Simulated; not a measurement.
LiH: the effect of functional

LiH:

```
Li H
1.0
     0.00000    1.99517    1.99517
     1.99517    0.00000    1.99517
     1.99517    1.99517    0.00000
Li H
1 1
Direct
  0.00000 0.00000 0.00000
  0.50000 0.50000 0.50000
```

The cell isn't the ideal one: volume scaled by 0.94.

Alike in all runs:

```yaml
Program: an electronic-structure code
Task: single point
Potentials_or_basis: all-electron LAPW, scalar-relativistic
Basis_error_allowed: 0.001 eV/atom
k_mesh: 11 × 11 × 11
Occupations: fermi-dirac, width 0.05 eV
Spin: no spin polarisation
```

```tsv
functional	cutoff	gap on the mesh (eV)	pressure (GPa)
LDA	182 eV (chosen from the basis error)	2.81	-2.2
PBEsol	182 eV (chosen from the basis error)	?	?
r2SCAN	183 eV (chosen from the basis error)	3.83	0.4
```

Task: What does the run with functional PBEsol give?

Result: gap on the mesh 2.94 eV; pressure -0.3 GPa.

Caveats: an odd mesh through Γ misses points on the zone boundary, where band edges often lie.

Runs at the PBE level aren't shown here.

Wall times with 2 atoms in the input: LDA single point, 1.5 s; PBEsol single point, 1.6 s; r2SCAN single point, 2.2 s. They ran on one thread of Arm Neoverse V1. The times give a sense of scale, and aren't a controlled comparison. The hosts were shared, and the program was a development build.
